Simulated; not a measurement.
Relaxed bulk NbAs2, space group C2/m (No. 12):

```
Nb As
1.0
     4.71740   -1.70535    0.00034
     4.71740    1.70535    0.00034
    -3.86361    0.00000    6.85425
Nb As
2 4
Direct
  0.82486 0.86153 0.30418
  0.13847 0.17514 0.69582
  0.12315 0.15982 0.02851
  0.84018 0.87685 0.97149
  0.57652 0.61319 0.39321
  0.38681 0.42348 0.60679
```

Theory: DFT PBE, scalar-relativistic, plane waves, PAW. Cutoff 420 eV, k spacing 0.19 to 0.25 Å⁻¹, dipole correction; no spin polarisation.

Slabs with different planes and terminations (top/bottom plane) are cut from it in 1×1 cells and relaxed. Each holds whole formula units counted by Nb and an excess Δn of As (negative: a deficit); ΔE is its energy over those formula units in the bulk and the excess in the standard state of As. The formation energy of NbAs2 is -1.613 eV a formula unit (uncorrected), so Δμ(As) runs from -0.807 eV to 0 if no other compound intervenes.

```csv
slab,A (Å²),Δn(As),ΔE (eV)
"(100) As/As, Nb6As12",26.84,0,4.739
"(111) NbAs/NbAs, Nb10As20",41.19,0,6.367
"(101̅) As/As, Nb8As14",30.13,-2.00,8.649
```

Q: Work out each slab's surface energy at the As-rich and As-poor ends.

A: γ = [ΔE − Δn·Δμ(As)]/(2A) × 16.02 J/m² per eV/Å², the mean of both faces:

```
                     slab As-rich (J/m²) As-poor (J/m²)
     (100) As/As, Nb6As12            1.41            1.41
(111) NbAs/NbAs, Nb10As20            1.24            1.24
    (101̅) As/As, Nb8As14            2.30            1.87
```

Q: Does the lowest surface change with the conditions?

A: No: among these slabs (111) NbAs/NbAs, Nb10As20 is lowest at both ends, and since each γ is a straight line in Δμ, throughout the range.

Only the planes named were cut, so another facet can lie lower still. Reconstructions in larger cells weren't sought.

The (111) surface is the cheapest per area even though its slab has a larger ΔE than the (100) one: the cost is spread over a much larger cell. Both slabs are stoichiometric, so exchange with an arsenic reservoir cannot alter their order. The (101̅) slab lacks arsenic and so gains from As-poor conditions, but even at 1.87 J/m² it remains the most expensive. Cutting NbAs2 breaks Nb–As bonds and, depending on the plane, As–As or Nb–Nb contacts. The missing arsenic probably leaves niobium near the (101̅) surface with unsaturated d states, while the mixed (111) termination may let charge pass from exposed niobium to arsenic and so ease the broken bonds.

The monoarsenide NbAs is a well-known stable phase, so NbAs2 should give way to it before the As-poor end is reached. The accessible fall in the (101̅) energy is therefore probably smaller than tabulated, which leaves the ranking intact. The lowest surface energy alone establishes neither the crystal habit nor the preferred cleavage plane.

Timing: 12 of the runs behind this took 4.8 s to 32 min of wall time each (median 1.8 min), on 1 to 4 threads of various Arm Neoverse and Intel Xeon processors (where recorded). For example: PBE single point (6 runs, 6 to 30 atoms), 15 s to 4.7 min each on 2 to 4 threads; PBE cell relaxation (6 atoms), 90 s on 2 threads; PBE relaxation (3 runs, 18 to 30 atoms), 14 to 32 min each on 2 to 4 threads. Launch command of the longest: `dft run input.yaml --threads 2 --pin off --max-ram 5120MiB --backend cpu --events-out ev --progress --plain --runs-dir out`. Each time covers all that its run computed. Some hosts were shared with other jobs. The program was a development build.
